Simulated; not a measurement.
# Ni3Sn2S2 (database structure): how the settings move a relaxation

How sensitive is a relaxation of Ni3Sn2S2 (database structure) to its settings? A reference run comes first, then three runs with altered input.

Program: an electronic-structure code. Level of theory: reference: DFT r2SCAN+U, plane waves, PAW, scalar-relativistic, collinear spin. These are calculated values, not measurements.

1 further run of the same task is left out (set aside as unsound or not needed).

### Step 1. Starting point

Symmetry: R-3m, No. 166, trigonal system. Conventional cell: a = 5.446 Å, b = 5.446 Å, c = 13.137 Å, α = 90.00°, β = 90.00°, γ = 120.00°. Sn (site symmetry -3m) is surrounded by 6 Ni at 2.70 Å. Around S (site symmetry 3m) lie 3 Ni at 2.21 Å and 1 Sn at 2.82 Å. Sn (site symmetry -3m) is surrounded by 6 Ni at 2.72 Å and 2 S at 2.82 Å. Ni (site symmetry 2/m) has 2 S at 2.21 Å as nearest neighbours.

Structure file:

```cif
data_structure
_symmetry_space_group_name_H-M 'P 1'
_symmetry_Int_Tables_number 1
_cell_length_a 5.3912
_cell_length_b 5.3912
_cell_length_c 5.3912
_cell_angle_alpha 60.680
_cell_angle_beta 60.680
_cell_angle_gamma 60.680
_cell_volume 112.50
loop_
_atom_site_label
_atom_site_type_symbol
_atom_site_fract_x
_atom_site_fract_y
_atom_site_fract_z
_atom_site_occupancy
Sn1 Sn 0.50000 0.50000 0.50000 1
S1 S 0.21500 0.21500 0.21500 1
S2 S 0.78500 0.78500 0.78500 1
Sn2 Sn 0.00000 0.00000 0.00000 1
Ni1 Ni 0.00000 0.50000 0.50000 1
Ni2 Ni 0.50000 0.00000 0.50000 1
Ni3 Ni 0.50000 0.50000 0.00000 1
```

### Step 2. The reference run

input.yaml

```yaml
crystal:
  lattice:
    - [5.39115548, 0.0, 0.0]
    - [2.6399802, 4.70054088, 0.0]
    - [2.6399802, 1.54514866, 4.43932323]
  atoms:
    - { symbol: Sn, position: [0.5, 0.5, 0.5] }
    - { symbol: S, position: [0.215, 0.215, 0.215] }
    - { symbol: S, position: [0.785, 0.785, 0.785] }
    - { symbol: Sn, position: [0.0, 0.0, 0.0] }
    - { symbol: Ni, position: [0.0, 0.5, 0.5] }
    - { symbol: Ni, position: [0.5, 0.0, 0.5] }
    - { symbol: Ni, position: [0.5, 0.5, 0.0] }
kpoints:
  mp_grid: { grid: [4, 4, 4], shift: [0, 0, 0] }
magnetization:
  spin_polarized: true
scf:
  occupations: { method: fermi_dirac }
hamiltonian:
  pseudopotentials: { kind: paw }
  xc: r2scan
  hubbard: { projectors: atomic, sites: [{ species: Ni, l: d, u_eff: 4.05 }] }
basis:
  ecutwfc: 500
output:
  forces: true
  stress: true
  eigenvalues: true
relax:
  max_steps: 40
  cell: {}
```

Launch:

```console
$ dft run input.yaml --threads 1 --pin off --max-ram 2560MiB --backend cpu --events-out ev --progress --plain --runs-dir out
```

The program printed (excerpt; [...] marks lines left out):

```text
Warning: crystal.lattice misses the space group found at crystal.symmetry.tolerance 1.0e-5 in a digit that the deck types, which is why this is a warning: making the lattice exact moves one of its numbers by a whole unit of that number's last typed decimal, or more. The operation that it [...]
Warning: RAYON_NUM_THREADS=1 ignored (pool sized by the plan → 1); use --threads N
[...]
Pseudopotentials: kind: paw
Pseudopotential: Sn, paw, valence charge 14, recommended cutoff 500 eV (meta_gga), Sn.paw
Pseudopotential: S, paw, valence charge 6, recommended cutoff 500 eV (meta_gga), S.paw
Pseudopotential: Ni, paw, valence charge 18, recommended cutoff 500 eV (meta_gga), Ni.paw
Functional definition: r2SCAN
[...]
Crystal: 7 atoms, lattice volume = 112.498 Å³
Basis set: ecut = 500 eV, 2823 PW (Γ), exchange–correlation on 160×160×160 points (64 copies of the dense FFT grid, shifted against one another)
Bands: 57, of which v1, the nominal top of the filled ones, is band 47 counted from 1 (46 counted from 0)
Symmetry: 12 space group operations
Space group: R-3m (ITA 166), of the structure as read, at distance tolerance 4.8e-5 Å
k-points: 13 of 64
[...]
SCF iter   1: F=—  HF=-31433.246848 eV  |F-HF|=—  |Δ(HF+E_count)|=         —  Δρ=1.23e-1 (↑1.23e-1 ↓1.23e-1)  dr2=6.78e1  dr2_τ=1.20e-1  dr2_m=0.00e0  M=0.000 μB ∫|m|=0.000 μB  β_m=0.30  ethr=3.10e-3  ⟨swp⟩=6.3  Hψ=2858  notcnv=0  defer=13
[...]
spin=Collinear: Kerker preconditioning applied to the charge; magnetization (m = ρ↑ − ρ↓) channel mixes plain (no charge-response kernel on spin).
[...]
  atom   1  Sn     0.00000000    -0.00000000    -0.00000000
  atom   2  S      0.00009292     0.00005439     0.00003866
  atom   3  S     -0.00009292    -0.00005439    -0.00003866
  atom   4  Sn    -0.00000000     0.00000000    -0.00000000
  atom   5  Ni     0.00000000     0.00000000    -0.00000000
  atom   6  Ni     0.00000000     0.00000000    -0.00000000
  atom   7  Ni     0.00000000    -0.00000000    -0.00000000
[...]
--- Stress (GPa, compression-positive) ---
       -0.002533       0.004764       0.003386
        0.004764      -0.007885       0.001982
        0.003386       0.001982      -0.009265
  P = ⅓ Tr σ = -0.0066 GPa (-0.066 kbar)
--- Band table (eV; the first three rows and the last of 26) ---
[...]
Occupation matrices written to <dir>
--- Relaxed structure (5 steps of the walk, 5 accepted, 1 SCFs on fresh bases) ---
  F+E_penalty+E_count = -31423.26693540 eV   max|allowed force component| = 9.292e-5 eV/Å   (the final SCF, on the basis selected at the relaxed cell)
  cell:  # Å, volume = 112.4501 Å³
    - [5.3702822120078535, -0.023872851684262484, -0.016968395524537314]
    - [2.6089441237265656, 4.694029355518753, -0.01696599254392982]
    - [2.6089441237266437, 1.5269850447114026, 4.438751638535559]
  atoms:
    - { symbol: Sn, position: [0.5000000000000002, 0.49999999999999967, 0.49999999999999994], spin: 0.02 }
    - { symbol: S, position: [0.21985056593462843, 0.2198505659346284, 0.21985056593462843], spin: 0.02 }
    - { symbol: S, position: [0.7801494340653716, 0.7801494340653714, 0.7801494340653714], spin: 0.02 }
    - { symbol: Sn, position: [1.277749737555053e-19, 3.58400582022451e-20, -1.0902986611587902e-19], spin: 0.0 }
    - { symbol: Ni, position: [1.1102230246251565e-16, 0.4999999999999999, 0.49999999999999983], spin: 0.16 }
    - { symbol: Ni, position: [0.5, 0.0, 0.49999999999999994], spin: 0.16 }
    - { symbol: Ni, position: [0.5, 0.49999999999999994, 0.0], spin: 0.16 }
```

Run time: 99 s. Hardware: 1 thread of an x86-64 CPU, shared host; peak memory 0.98 GiB.

### Step 3. Changing settings: f_tol 0.1, max_displacement 0.5

Edit input.yaml of step 2 so:

```diff
@@ -32 +32,3 @@
   cell: {}
+  f_tol: 0.1
+  max_displacement: 0.5
```

Launch:

```console
$ dft run input.yaml --threads 1 --pin off --max-ram 2560MiB --backend cpu --events-out ev --progress --plain --runs-dir out
```

The program printed (excerpt; [...] marks lines left out):

```text
Warning: crystal.lattice misses the space group found at crystal.symmetry.tolerance 1.0e-5 in a digit that the deck types, which is why this is a warning: making the lattice exact moves one of its numbers by a whole unit of that number's last typed decimal, or more. The operation that it [...]
Warning: RAYON_NUM_THREADS=1 ignored (pool sized by the plan → 1); use --threads N
[...]
[... 5 set-up lines as earlier in the session ...]
[...]
Crystal: 7 atoms, lattice volume = 112.498 Å³
Basis set: ecut = 500 eV, 2823 PW (Γ), exchange–correlation on 160×160×160 points (64 copies of the dense FFT grid, shifted against one another)
Bands: 57, of which v1, the nominal top of the filled ones, is band 47 counted from 1 (46 counted from 0)
[... 1 set-up line as earlier in the session ...]
[...]
--- Band table (eV; the first three rows and the last of 26) ---
[...]
Occupation matrices written to <dir>
--- Relaxed structure (5 steps of the walk, 5 accepted, 1 SCFs on fresh bases) ---
  F+E_penalty+E_count = -31423.26693540 eV   max|allowed force component| = 9.292e-5 eV/Å   (the final SCF, on the basis selected at the relaxed cell)
  cell:  # Å, volume = 112.4501 Å³
    - [5.3702822120078535, -0.023872851684262484, -0.016968395524537314]
    - [2.6089441237265656, 4.694029355518753, -0.01696599254392982]
    - [2.6089441237266437, 1.5269850447114026, 4.438751638535559]
  atoms:
    - { symbol: Sn, position: [0.5000000000000002, 0.49999999999999967, 0.49999999999999994], spin: 0.02 }
    - { symbol: S, position: [0.21985056593462843, 0.2198505659346284, 0.21985056593462843], spin: 0.02 }
    - { symbol: S, position: [0.7801494340653716, 0.7801494340653714, 0.7801494340653714], spin: 0.02 }
    - { symbol: Sn, position: [1.277749737555053e-19, 3.58400582022451e-20, -1.0902986611587902e-19], spin: 0.0 }
    - { symbol: Ni, position: [1.1102230246251565e-16, 0.4999999999999999, 0.49999999999999983], spin: 0.16 }
    - { symbol: Ni, position: [0.5, 0.0, 0.49999999999999994], spin: 0.16 }
    - { symbol: Ni, position: [0.5, 0.49999999999999994, 0.0], spin: 0.16 }
```

Wall time 99 s (1 thread of an x86-64 CPU, shared host); peak memory 0.99 GiB.

Energy and cycle count are those of the reference, so the change (convergence setting and walk settings) left the result and the number of cycles as they were.

### Step 4. Changed: dr2_threshold 1.0e-08

Edit input.yaml of step 2 so:

```diff
@@ -19,2 +19,3 @@
   occupations: { method: fermi_dirac }
+  convergence: { dr2_threshold: 1.0e-08 }
 hamiltonian:
```

Launch:

```console
$ dft run input.yaml --threads 1 --pin off --max-ram 2560MiB --backend cpu --events-out ev --progress --plain --runs-dir out
```

The program printed (excerpt; [...] marks lines left out):

```text
Warning: crystal.lattice misses the space group found at crystal.symmetry.tolerance 1.0e-5 in a digit that the deck types, which is why this is a warning: making the lattice exact moves one of its numbers by a whole unit of that number's last typed decimal, or more. The operation that it [...]
Warning: relax.cell: scf.convergence.dr2_threshold = 1e-8 eV is looser than the 7e-10 eV advised for a relaxation that steers and ends on the stress (1e-10 eV for each atom of the cell: 7). What an SCF threshold leaves in a stress goes as its square root, and in the free energy as the [...]
Warning: RAYON_NUM_THREADS=1 ignored (pool sized by the plan → 1); use --threads N
[...]
[... 5 set-up lines as earlier in the session ...]
[...]
Crystal: 7 atoms, lattice volume = 112.498 Å³
[...]
        0.004820      -0.008074       0.002005
        0.003426       0.002005      -0.009470
  P = ⅓ Tr σ = -0.0067 GPa (-0.067 kbar)
--- Band table (eV; the first three rows and the last of 26) ---
[...]
Occupation matrices written to <dir>
--- Relaxed structure (5 steps of the walk, 5 accepted, 1 SCFs on fresh bases) ---
  F+E_penalty+E_count = -31423.26693416 eV   max|allowed force component| = 7.993e-5 eV/Å   (the final SCF, on the basis selected at the relaxed cell)
  cell:  # Å, volume = 112.4501 Å³
    - [5.370278355350384, -0.023878395817889246, -0.016972336195449335]
    - [2.608937401248917, 4.694028707800891, -0.01696993321234794]
    - [2.6089374012489954, 1.5269811101162363, 4.438752322177925]
  atoms:
    - { symbol: Sn, position: [0.4999999999999999, 0.4999999999999999, 0.49999999999999994], spin: 0.02 }
    - { symbol: S, position: [0.21985059978509322, 0.2198505997850933, 0.21985059978509325], spin: 0.02 }
    - { symbol: S, position: [0.7801494002149066, 0.7801494002149065, 0.7801494002149068], spin: 0.02 }
    - { symbol: Sn, position: [-7.219829931523047e-20, 8.836414639839467e-20, 5.3206534661799664e-20], spin: 0.0 }
    - { symbol: Ni, position: [5.551115123125783e-17, 0.4999999999999999, 0.5], spin: 0.16 }
    - { symbol: Ni, position: [0.5, -5.551115123125783e-17, 0.49999999999999994], spin: 0.16 }
    - { symbol: Ni, position: [0.49999999999999994, 0.4999999999999999, 0.0], spin: 0.16 }
```

It took 96 s on 1 thread, shared host; peak memory 0.98 GiB.

The changed convergence setting doesn't alter the result here (within 0.5 meV/atom). Cost: 80 SCF cycles against 77.

### Step 5. Variant: n_extra_bands 32, dr2_threshold 1.0e-05

Edit input.yaml of step 2 so:

```diff
@@ -19,2 +19,4 @@
   occupations: { method: fermi_dirac }
+  n_extra_bands: 32
+  convergence: { dr2_threshold: 1.0e-05 }
 hamiltonian:
```

Launch:

```console
$ dft run input.yaml --threads 1 --pin off --max-ram 2560MiB --backend cpu --events-out ev --progress --plain --runs-dir out
```

The program printed (excerpt; [...] marks lines left out):

```text
Warning: crystal.lattice misses the space group found at crystal.symmetry.tolerance 1.0e-5 in a digit that the deck types, which is why this is a warning: making the lattice exact moves one of its numbers by a whole unit of that number's last typed decimal, or more. The operation that it [...]
Warning: scf.convergence.dr2_threshold = 1e-5 eV is looser than this run's default, which is 1e-7 eV or tighter. The error in the forces grows as the threshold's square root, so leave the key out unless less accurate forces are enough
Warning: relax.cell: scf.convergence.dr2_threshold = 1e-5 eV is looser than the 7e-10 eV advised for a relaxation that steers and ends on the stress (1e-10 eV for each atom of the cell: 7). What an SCF threshold leaves in a stress goes as its square root, and in the free energy as the [...]
Warning: RAYON_NUM_THREADS=1 ignored (pool sized by the plan → 1); use --threads N
[...]
scf.n_extra_bands = 32 over 47 filled bands (N_el = 94.0): the run solves 79 bands
[...]
[... 3 set-up lines as earlier in the session ...]
[...]
--- Stress (GPa, compression-positive) ---
       -0.009245       0.003877       0.002755
        0.003877      -0.013600       0.001613
        0.002755       0.001613      -0.014722
  P = ⅓ Tr σ = -0.0125 GPa (-0.125 kbar)
--- Band table (eV; the first three rows and the last of 26) ---
[...]
Occupation matrices written to <dir>
--- Relaxed structure (5 steps of the walk, 5 accepted, 1 SCFs on fresh bases) ---
  F+E_penalty+E_count = -31423.26693311 eV   max|allowed force component| = 2.841e-4 eV/Å   (the final SCF, on the basis selected at the relaxed cell)
  cell:  # Å, volume = 112.4573 Å³
    - [5.370394263931877, -0.023876385957544582, -0.016970907622703695]
    - [2.6089959125997066, 4.694128784074246, -0.016968504589653894]
    - [2.6089959125997844, 1.5270153561409412, 4.438846367439598]
  atoms:
    - { symbol: Sn, position: [0.5000000000000001, 0.5, 0.4999999999999999], spin: 0.02 }
    - { symbol: S, position: [0.21985512519392242, 0.21985512519392225, 0.2198551251939223], spin: 0.02 }
    - { symbol: S, position: [0.7801448748060774, 0.7801448748060777, 0.7801448748060775], spin: 0.02 }
    - { symbol: Sn, position: [-2.8100162279986194e-19, -1.9025365922890873e-20, 2.232931427188995e-19], spin: 0.0 }
    - { symbol: Ni, position: [1.1102230246251565e-16, 0.5, 0.49999999999999994], spin: 0.16 }
    - { symbol: Ni, position: [0.5000000000000002, 2.7755575615628914e-17, 0.4999999999999999], spin: 0.16 }
    - { symbol: Ni, position: [0.5000000000000001, 0.49999999999999994, 0.0], spin: 0.16 }
```

Run time: 1.7 min. Hardware: 1 thread, shared host; peak memory 1 GiB.

With the changed band count and convergence setting the energy agrees within 0.5 meV/atom. Cost: 57 SCF cycles against 77.

### Step 6. Side by side

```
                                       run     ending  energy change  pressure (GPa)  abs. moment (μB)  force (eV/Å)  cycles     time
                                 reference  converged              0             0.0              0.37          0.00      77     99 s
        1: f_tol 0.1, max_displacement 0.5  converged   0.0 meV/atom             0.0              0.37          0.00      77     99 s
                  2: dr2_threshold 1.0e-08  converged   0.0 meV/atom             0.0              0.37          0.00      80     96 s
3: n_extra_bands 32, dr2_threshold 1.0e-05  converged   0.0 meV/atom             0.0              0.37          0.00      57  1.7 min
```

What this shows: Of the converged runs whose energies compare with the reference's, none moves it noticeably.

The reference has limits of its own: its magnetic state comes from one start and may not be the lowest.
